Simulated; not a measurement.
# RbGdS2 (R-3m): majority and minority states

The geometry is a measured structure from COD, held fixed and not relaxed.

Settings: PBE, 8×8×8 k mesh, Fermi–Dirac smearing of 0.1 eV. LAPW is all-electron LAPW. Site moments are integrated in spheres about the atoms. DFT+U (Dudarev's form): U = 4.0 eV on Gd f.

The run was typed so:

```yaml
crystal:
  lattice:
    - [2.055, 1.1864548032, 7.6333333333]
    - [-2.055, 1.1864548032, 7.6333333333]
    - [0.0, -2.3729096064, 7.6333333333]
  atoms:
    - { symbol: Rb, position: [0.0, 0.0, 0.0] }
    - { symbol: Gd, position: [0.5, 0.5, 0.5], spin: 7.0 }
    - { symbol: S, position: [0.232, 0.232, 0.232] }
    - { symbol: S, position: [0.768, 0.768, 0.768] }
magnetization:
  spin_polarized: true
kpoints:
  mp_grid: { grid: [8, 8, 8] }
scf:
  occupations: { method: fermi_dirac, width: 0.1 }
hamiltonian:
  xc: pbe
  pseudopotentials: { kind: all_electron, lapw: { basis_error: 0.001 } }
  hubbard: { sites: [{ species: Gd, l: f, u_eff: 4 }] }
output:
  forces: true
  stress: true
  eigenvalues: true
  hubbard: { sites: [{ species: Gd, l: f }] }
  populations: true
  dos: { projected: true, de: 0.1, e_range: [-10, 8] }
```

Command: `dft run input.yaml --threads 2 --pin off --max-ram 6144MiB --backend cpu --events-out ev --progress --plain --runs-dir out`

Density of states, smoothed by a Gaussian of 0.15 eV:

```csv
E − E_F (eV),majority (states/eV/cell),minority (states/eV/cell)
-7.00,12.63,0.00
-6.75,13.28,0.00
-6.50,1.16,0.00
-6.25,0.01,0.00
-6.00,0.00,0.00
-5.75,0.00,0.00
-5.50,0.00,0.00
-5.25,0.00,0.00
-5.00,0.00,0.00
-4.75,0.00,0.00
-4.50,0.00,0.00
-4.25,0.04,0.01
-4.00,0.40,0.18
-3.75,1.35,0.97
-3.50,1.85,1.93
-3.25,1.72,1.45
-3.00,2.44,2.29
-2.75,2.93,2.75
-2.50,3.56,4.01
-2.25,2.12,2.80
-2.00,2.16,2.68
-1.75,2.63,2.96
-1.50,1.86,1.64
-1.25,0.80,0.32
-1.00,0.12,0.01
-0.75,0.00,0.00
-0.50,0.00,0.00
-0.25,0.00,0.00
0.00,0.00,0.00
0.25,0.00,0.00
0.50,0.00,0.00
0.75,0.00,0.00
1.00,0.08,0.00
1.25,0.36,0.02
1.50,0.76,0.24
1.75,1.12,0.88
2.00,1.20,2.95
2.25,0.84,12.06
2.50,0.88,12.11
2.75,1.13,3.10
3.00,1.39,1.26
3.25,1.71,1.14
3.50,2.16,1.38
3.75,2.01,1.65
4.00,1.33,1.82
4.25,1.66,2.24
4.50,2.28,2.45
```

**Question.** What spin moment does the cell carry?

**Answer.** 7.00 μB. Site moments (μB): Rb1 0.00, Gd2 7.04, S3 -0.03, S4 -0.03.

Löwdin populations of d and f shells (filled inner shells left out):

| shell | up | down |
| --- | --- | --- |
| Gd2 5d | 0.97 | 0.86 |
| Gd2 4f | 7.00 | 0.05 |

Further occupied bands lie below the window, the nearest with its top at -10.4 eV.

Spin–orbit coupling is left out although heavy atoms are present. With open f shells a run can end in a state that isn't the lowest. The magnetic state is the one that this cell and start allow. It needn't be the compound's measured order, which may need a larger cell or be absent.

The run behind this (4 atoms in its input) took 41 s of wall time on 2 threads of Intel Xeon 6975P-C (Granite Rapids), with a peak memory of 1.2 GiB. The host was shared, and the program was a development build.
